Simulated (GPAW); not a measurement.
The system is HfS2.

```
Hf S
1.0
     3.59047    0.00000    0.00000
    -1.79524    3.10944    0.00000
     0.00000    0.00000    5.97372
Hf S
1 2
Direct
  0.00000 0.00000 0.00000
  0.33333 0.66667 0.23605
  0.66667 0.33333 0.76395
```

The cell is a database's computed one.

The cell isn't the ideal one: volume scaled by 0.96.

| Property | Result |
| --- | --- |
| Program | GPAW 26.7.0 |
| Task | relaxation of cell and atoms |
| Functional | LDA |
| Potentials or basis | the program's PAW data sets (release 1.2.1) made for this functional |
| Cutoff | 600 eV |
| Basis | pw |
| k mesh | 8 × 8 × 5 |
| Occupations | fermi-dirac, width 0.05 eV |
| Spin | no spin polarisation |

At the start: pressure 0.0 GPa; volume 22.23 Å³/atom.

Task: Where does the relaxation end?

Result: Over 13 steps the energy falls by 10.2 meV/atom and the volume is 20.74 Å³/atom (-6.7 %); space group P-3m1 (No. 164, to 0.05 Å).

Step by step:
```csv
step,energy change (eV),largest force (eV/Å),pressure (GPa),volume (Å³)
1,0.0000,0.3136,0.01,66.69
2,-0.0027,0.2540,-0.27,66.69
3,-0.0096,0.0020,-1.32,66.51
4,-0.0111,0.0267,-1.31,66.29
5,-0.0160,0.0540,-0.66,65.06
6,-0.0171,0.0054,-0.15,64.60
7,-0.0181,0.0544,0.29,64.25
8,-0.0195,0.1103,0.67,63.86
9,-0.0228,0.1822,1.19,63.01
10,-0.0266,0.1898,1.31,62.15
11,-0.0293,0.1103,0.74,61.97
12,-0.0304,0.0204,0.07,62.22
13,-0.0305,0.0013,0.00,62.22
```

Final structure:
```cif
data_structure
_symmetry_space_group_name_H-M 'P 1'
_symmetry_Int_Tables_number 1
_cell_length_a 3.5587
_cell_length_b 3.5587
_cell_length_c 5.6732
_cell_angle_alpha 90.000
_cell_angle_beta 90.000
_cell_angle_gamma 120.000
_cell_volume 62.22
loop_
_atom_site_label
_atom_site_type_symbol
_atom_site_fract_x
_atom_site_fract_y
_atom_site_fract_z
_atom_site_occupancy
Hf1 Hf 0.00000 0.00000 0.00000 1
S1 S 0.33333 0.66667 0.25482 1
S2 S 0.66667 0.33333 0.74518 1
```

Caveat: the real-space grid changes only in steps as the cell moves.

The LDA cell relaxation behind this (3 atoms in its input) needed 8.4 min (wall time) on one thread of Arm Neoverse V1. The host was shared with other jobs, which can slow a run.
